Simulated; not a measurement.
**How much do the gradients of TiC with Ta replacing Ti depend on the method?**

Cell: a supercell of TiC (rock salt type, Fm-3m) built from a COD entry, with the ions relaxed around the defect (PBE).

Space group Fm-3m (No. 225); a = 12.9558 Å.

| site | Wyckoff | site symmetry | x | y | z |
| --- | --- | --- | --- | --- | --- |
| Ta | 4a | m-3m | 0.0000 | 0.0000 | 0.0000 |
| Ti2 | 48h | m.m2 | 0.1674 | 0.1674 | 0.0000 |
| Ti5 | 32f | .3m | 0.3333 | 0.1667 | 0.1667 |
| Ti15 | 24e | 4m.m | 0.5000 | 0.5000 | 0.3337 |
| C28 | 32f | .3m | 0.1668 | 0.1668 | 0.1668 |
| C30 | 24e | 4m.m | 0.5000 | 0.5000 | 0.1680 |
| C32 | 48i | m.m2 | 0.5000 | 0.3334 | 0.3334 |
| C41 | 4b | m-3m | 0.5000 | 0.5000 | 0.5000 |

One atom of each set is listed; the run and its k-mesh use a cell of 54 atoms with edges of 9.16, 9.16, 9.16 Å.

First run. The numbers come from a DFT calculation (PBE, plane waves and PAW, scalar-relativistic, 420 eV cutoff, Γ-centred 3×3×3 k-points, Fermi–Dirac smearing 0.01 eV, cell charge +1).

| site | V_zz (10²¹ V/m²) | η |
| --- | --- | --- |
| Ta | 0.00 | – |
| Ti2 | -0.15 | 0.94 |
| Ti15 | -0.21 | 0.00 |
| C30 | -0.28 | 0.00 |
| C32 | -0.038 | 0.61 |

Second run. The same atoms and settings, except that the functional is r2SCAN and the cutoff is 500 eV.

Question: Given the first result, estimate the second.

Answer: 

```json
{"site": "Ta", "V_zz": "0.00", "η": "–", "change of V_zz": "0.00"}
{"site": "Ti2", "V_zz": "0.15", "η": "1.00", "change of V_zz": "–"}
{"site": "Ti15", "V_zz": "-0.21", "η": "0.00", "change of V_zz": "0.00"}
{"site": "C30", "V_zz": "-0.29", "η": "0.00", "change of V_zz": "-0.01"}
{"site": "C32", "V_zz": "-0.041", "η": "0.76", "change of V_zz": "0.00"}
```

No V_zz moves by more than 0.01. On Ti2 the largest principal value lies along another axis in the second run, so the two V_zz can't be compared directly. Other sites with |V_zz| of 0.02 or less aren't listed.

The run isn't spin-polarised, and a state with spin may lie lower. The defect repeats with the cell of 54 atoms, so it feels its images: sites between two images don't show the values beside a lone defect, and zeros or small values of η there can come from the images' arrangement. The relaxation keeps the site symmetry m-3m of the start, so the impurity can't leave its site; a distortion that would localise the partly filled state isn't explored. A uniform background compensates the cell's charge. The defect cell has no gap above 0.1 eV on its mesh, so the values can hang on the smearing and the k-mesh. Without spin–orbit coupling the gradients at and beside Ta can be off by some per cent, at some sites by more.
For the first run: The cell keeps the host's lattice, where the PBE pressure is 6 GPa (in a charged cell this depends on the convention for the mean potential).
For the second run: The cell keeps the host's lattice, where the r2SCAN pressure is 5 GPa (in a charged cell this depends on the convention for the mean potential).

Cost: of two timed runs behind this (inputs of 54 atoms), the shorter needed 2.1 min of wall time and the longer 2.7 min, on one thread of Intel Xeon Platinum 8259CL (Skylake/Cascade Lake). Launch command: `dft run input.yaml --threads 1 --pin off --max-ram 3072MiB --backend cpu --events-out ev --progress --plain --runs-dir out`. The machines were shared with other jobs. The program was a development build.
